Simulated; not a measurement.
**Deforming TaF$_{3}$**

```
CELL_PARAMETERS angstrom
3.90120 0.00000 0.00000
0.00000 3.90120 0.00000
0.00000 0.00000 3.90120
ATOMIC_POSITIONS crystal
Ta 0.00000 0.00000 0.00000
F 0.50000 0.00000 0.00000
F 0.00000 0.50000 0.00000
F 0.00000 0.00000 0.50000
```

Atom numbers follow the list: Ta1, F2, F3, F4.

The cell comes from COD entry 2311073, which wasn't checked; take it as a given geometry.

No spin–orbit coupling, which matters for the heavy atoms here.

Computed with DFT, LDA, all-electron LAPW, scalar-relativistic.

Settings: a Γ-centred 7×7×7 k mesh, Fermi–Dirac smearing of 0.03 eV, basis error target 1 meV/atom, no spin polarisation.

The unchanged cell is at 15.52 GPa.

In a metal, stresses and small energies carry noise from the k mesh.

x, y and z are the Cartesian axes of the cell as listed; fractional coordinates follow a strain, and an engineering shear is twice the off-diagonal strain component.

Problem. With this change (equal xy, yz and zx engineering shear strains of -2 %), what becomes of the energy and stress?

Solution. Energy change -1 meV/atom; stress change (xx, yy, zz, yz, xz, xy) -0.02, -0.02, -0.02, -0.66, -0.66, -0.66 GPa, compression positive.

Problem. With this change (equal xy, yz and zx engineering shear strains of -1 %), what becomes of the energy and stress?

Solution. Energy change under 1 meV/atom; stress change (xx, yy, zz, yz, xz, xy) 0.00, 0.00, 0.00, -0.33, -0.33, -0.33 GPa, compression positive.

With equal xy, yz and zx engineering shear strains of +1 %: energy change under 1 meV/atom; stress change (xx, yy, zz, yz, xz, xy) 0.00, 0.00, 0.00, 0.33, 0.33, 0.33 GPa, compression positive.

Problem. With this change (equal xy, yz and zx engineering shear strains of +2 %), what becomes of the energy and stress?

Solution. Energy change -1 meV/atom; stress change (xx, yy, zz, yz, xz, xy) -0.02, -0.02, -0.02, 0.68, 0.68, 0.68 GPa, compression positive.

Timing: 5 timed runs behind this (inputs of 4 atoms) needed 25 s to 1.9 min of wall time each (median 1.8 min), on one thread of AMD EPYC 9R45 (Zen 5) or Arm Neoverse V1. Launch command: `dft run input.yaml --threads 1 --pin off --max-ram 4096MiB --backend cpu --events-out ev --progress --plain --runs-dir out`. The hosts were shared, so the times are rough. The program was a development build.
